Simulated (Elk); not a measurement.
Ge: the change of largest V_zz with volume scale

Results calculated with Elk 11.2.3 patched, not measured. All-electron APW+lo DFT of a crystal at fixed atoms, scaled to volume_scale times the given cell; pressure positive in compression, energy less spherical unpolarised free atoms, largest_vzz the field gradient of largest size among the nuclei.

The cell before it is scaled or strained (space group I4_1/amd, No. 141):
```
Ge
1.0
     -2.5745     2.5745     1.3974
      2.5745    -2.5745     1.3974
      2.5745     2.5745    -1.3974
Ge
2
Direct
  0.25000 0.75000 0.50000
  0.50000 0.50000 0.00000
```

Settings of every row: method all-electron APW+lo; functional PBE; relativity scalar; k mesh 12x12x12; filling fermi-dirac; smearing width 0.0544 eV; radius times cutoff 8; density cutoff 16 1/bohr; wave l max 10; potential l max 7; inner l max 3; radial mesh scale 2; empty states per atom 8; radial step 4; loop limit 120; point nuclei yes; added local orbitals none.

Atom:
```csv
element,start moment (sign of the seed field),sphere radius (Å)
Ge,0,1.2277
Ge,0,1.2277
```

Limits: no gap: field gradients move with the k mesh; the cell comes from a prototype or a list of computed structures and needn't be the stable phase.

```csv
row,volume scale,V (Å³/atom),largest V_zz (1e21 V/m^2)
1,0.94,17.413,2.864
2,0.96,17.783,2.786
3,0.98,18.154,2.711
4,0.99,18.339,2.674
5,1.01,18.709,2.603
6,1.02,18.895,?
7,1.04,19.265,2.503
8,1.06,19.636,2.445
```

Question: what largest V_zz should row 6 give?

Worked fit of largest V_zz. Take t = volume scale − 1. The shown rows have t = -0.06, -0.04, -0.02, -0.01, 0.01, 0.04, 0.06. Least squares give largest V_zz = 2.6381 − 3.508 × t + 4.49 × t² 1e21 V/m^2; a straight line predicts inner rows, each left out in turn, worse (root mean square 0.0057 against 0.0014 1e21 V/m^2). The rows lie off it by -0.001, 0.000, 0.001, 0.000, 0.000, -0.002, 0.001. The withheld row has t = 0.02, so the fit gives 2.6381 − 3.508 × (0.02) + 4.49 × (0.02)² = 2.570 1e21 V/m^2.

The calculation gave 2.568 1e21 V/m^2. The fit lies 0.002 1e21 V/m^2 (0.48 % of the column's range) above it; its largest miss of a shown row is 0.002 1e21 V/m^2.

Cost: 8 timed runs behind this (inputs of 2 atoms) took 1.8 to 2.1 min of wall time each (median 2 min), on one thread of Arm Neoverse N1. Launch command: `OMP_NUM_THREADS=1 elk`. The hosts were shared with other jobs, which can slow a run.
